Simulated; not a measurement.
## Sensitivity of the gradients in MgH12SeO9 to the input

Cell: a computed structure from the Materials Project (it need not be an observed phase), taken as it stands.

Space group R3:H (No. 146); a = 8.9766, c = 9.0637 Å, γ = 120.00°.

| site | Wyckoff | site symmetry | x | y | z |
| --- | --- | --- | --- | --- | --- |
| Mg | 3a | 3. | 0.0000 | 0.0000 | 0.9940 |
| H2 | 9b | 1 | 0.5587 | 0.0342 | 0.4852 |
| H5 | 9b | 1 | 0.7657 | 0.1339 | 0.4949 |
| H8 | 9b | 1 | 0.9758 | 0.1591 | 0.7421 |
| H11 | 9b | 1 | 0.2767 | 0.9227 | 0.5402 |
| Se | 3a | 3. | 0.0000 | 0.0000 | 0.4766 |
| O15 | 9b | 1 | 0.9457 | 0.1391 | 0.5628 |
| O18 | 9b | 1 | 0.6651 | 0.1389 | 0.4536 |
| O21 | 9b | 1 | 0.3389 | 0.8588 | 0.5161 |

One atom of each set is listed; the run and its k-mesh use a cell of 23 atoms with edges of 6.00, 6.00, 6.00 Å.

Reference run. Level of theory: DFT, PBE, plane waves and PAW, scalar-relativistic, 420 eV cutoff, Γ-centred 4×4×4 k-points, Fermi–Dirac smearing 0.02 eV.

(1) The input is changed as follows: `basis.ecutwfc`: not typed → 120 eV; `scf.max_iter`: not typed → 50. What happens to V_zz (10²¹ V/m²) and η?

Results:

(1) 

```csv
site,V_zz reference,η reference,V_zz changed,η changed
Mg,-0.085,0.00,-0.057,0.00
H2,3.25,0.14,5.72,0.10
H5,2.90,0.15,5.20,0.08
H8,2.48,0.15,4.59,0.07
H11,2.77,0.13,5.04,0.05
Se,-32.8,0.00,-36.5,0.00
O15,13.32,0.06,4.59,0.04
O18,-14.01,0.70,-3.36,0.42
O21,-11.31,0.78,-2.90,0.59
```

The largest change of V_zz is on O18, from -14.01 to -3.36. In per cent, |V_zz| changes by +76 to +85 on H, +11 on Se, -76 to -66 on O (all sites that start above 0.5). Where |V_zz| stays above 0.1, η moves most on O18, from 0.70 to 0.42. At these positions the changed run has forces up to 4.7 eV/Å, so its atoms aren't at their own equilibrium. Its pressure is 4 GPa, against 0 GPa in the reference run. SCF iterations: 8 and 9. New warnings: cutoff below recommended. The changed input holds a cutoff far too low, so its numbers aren't properties of the crystal.

On the reference run: The largest force is 0.3 eV/Å, so the atoms aren't at the calculated equilibrium and relaxing them would move these values. The lattice is static: at room temperature water may turn and average the couplings of its hydrogen.

Timing: of two timed runs behind this (inputs of 23 atoms), the shorter needed 8.9 s of wall time and the longer 23 s, on one thread of Arm Neoverse V2. Launch command: `dft run input.yaml --threads 1 --pin off --max-ram 2560MiB --backend cpu --events-out ev --progress --plain --runs-dir out`. The hosts were shared with other jobs. The program was a development build.
